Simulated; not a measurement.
A plane-wave DFT run (scalar-relativistic PAW potentials unless the input names others): input and command.

```yaml
crystal:
  lattice:
    - [4.1442734479, 0.0, 0.0]
    - [-2.072136724, 3.5890460861, 0.0]
    - [0.0, 0.0, 5.0373712537]
  atoms:
    - { symbol: Al, position: [0.0, 0.0, 0.0] }
    - { symbol: Al, position: [0.3333333333, 0.6666666667, 0.6485113084] }
    - { symbol: Al, position: [0.6666666667, 0.3333333333, 0.3514886916] }
    - { symbol: Cu, position: [0.3333333333, 0.6666666667, 0.1593690656] }
    - { symbol: Cu, position: [0.6666666667, 0.3333333333, 0.8406309344] }
basis:
  ecutwfc: 420
kpoints:
  mp_grid: { grid: [12, 12, 8] }
hamiltonian:
  xc: pbe
scf:
  occupations: { method: fermi_dirac, width: 1.0 }
  max_iter: 75
output:
  forces: true
  eigenvalues: true
  stress: true
```

```bash
dft run input.yaml --threads 1 --pin off --max-ram 2560MiB --backend cpu --events-out ev --progress --plain --runs-dir out
```

Abridged log:
```
Basis set: ecut = 420 eV, 1433 PW (Γ), exchange–correlation on 60×60×72 points (8 copies of the dense FFT grid, shifted against one another)
Bands: 42, of which v1, the nominal top of the filled ones, is band 24 counted from 1 (23 counted from 0)
Symmetry: 12 space group operations
k-points: 131 of 1152
SCF iter   1: F=—  HF=-14866.525791 eV  |F-HF|=—  |Δ(HF+E_count)|=         —  Δρ=2.04e-2  dr2=3.18e-1  ethr=1.77e-3  ⟨swp⟩=8.8  Hψ=28092  notcnv=0
SCF iter   2: F=—  HF=-14866.494055 eV  |F-HF|=—  |Δ(HF+E_count)|=   3.17e-2  Δρ=7.90e-3  dr2=7.54e-2  ethr=6.77e-4  ⟨swp⟩=1.0  Hψ=6550  notcnv=0
SCF iter   3: F=—  HF=-14866.479360 eV  |F-HF|=—  |Δ(HF+E_count)|=   1.47e-2  Δρ=3.92e-3  dr2=1.80e-2  ethr=1.60e-4  ⟨swp⟩=1.0  Hψ=5502  notcnv=0
SCF iter   4: F=—  HF=-14866.476713 eV  |F-HF|=—  |Δ(HF+E_count)|=   2.65e-3  Δρ=8.76e-4  dr2=1.20e-3  ethr=3.83e-5  ⟨swp⟩=1.0  Hψ=5502  notcnv=0
SCF iter   5: F=—  HF=-14866.476607 eV  |F-HF|=—  |Δ(HF+E_count)|=   1.06e-4  Δρ=2.35e-4  dr2=5.14e-5  ethr=2.56e-6  ⟨swp⟩=1.4  Hψ=6001  notcnv=0
SCF iter   6: F=—  HF=-14866.476660 eV  |F-HF|=—  |Δ(HF+E_count)|=   5.29e-5  Δρ=1.03e-4  dr2=1.81e-5  ethr=1.09e-7  ⟨swp⟩=2.8  Hψ=8876  notcnv=0
SCF iter   7: F=—  HF=-14866.476656 eV  |F-HF|=—  |Δ(HF+E_count)|=   3.69e-6  Δρ=2.93e-5  dr2=1.11e-6  ethr=3.85e-8  ⟨swp⟩=2.2  Hψ=7867  notcnv=0
SCF iter   8: F=-14866.476656 eV  HF=-14866.476656 eV  |F-HF|=1.73e-8  |Δ(HF+E_count)|=   1.82e-7  Δρ=5.84e-6  dr2=3.10e-8  ethr=2.13e-10  ⟨swp⟩=4.3  Hψ=20969  notcnv=0
SCF 1 converged in 8 iterations: F = -14866.476656 eV  dr2 = 3.10e-8
SCF converged after 8 iterations
Free energy (F): -14866.476656 eV
Harris-Foulkes:  -14866.476656 eV  (|F-HF|=1.73e-8)
Internal energy: -14859.951629 eV  (E = F + TS)
E sigma→0 (E₀):  -14863.214143 eV
Entropy (-TS):   -6.525027 eV (-1305.005 meV/atom)
Fermi energy:    10.703421 eV
--- Forces (eV/Å), atoms counted from 1 ---
  atom   1  Al     0.00000000     0.00000000     0.00000000
  atom   2  Al     0.00000000     0.00000000    -0.03765839
  atom   3  Al     0.00000000     0.00000000     0.03765839
  atom   4  Cu     0.00000000     0.00000000    -0.03554989
  atom   5  Cu     0.00000000     0.00000000     0.03554989
--- Stress (GPa, compression-positive) ---
        7.207545       0.000000       0.000000
        0.000000       7.207545       0.000000
        0.000000       0.000000       8.539079
  P = ⅓ Tr σ = 7.6514 GPa (76.514 kbar)
```

Question: What is wrong with this input?

Answer: The fault is a smearing of electronvolts (scf.occupations: {"method": "gaussian", "width": 0.1} → {"method": "fermi_dirac", "width": 1.0}, the first being the value of the sound run). Setting it back cures it. The run converged all the same, with an energy at zero smearing 91.63 meV/atom above the reference's, pressure 7.65 GPa, largest force 0.038 eV/Å, no gap on the mesh, so convergence alone doesn't show that an input is right. A reference run on usual settings, whose relaxation ended at this geometry, converged, and the end of its own relaxation has pressure -0.01 GPa, largest force 0.006 eV/Å, no gap on the mesh.

The run took 22 s on 1 thread of Arm Neoverse V1 (shared host), peak memory 0.53 GiB.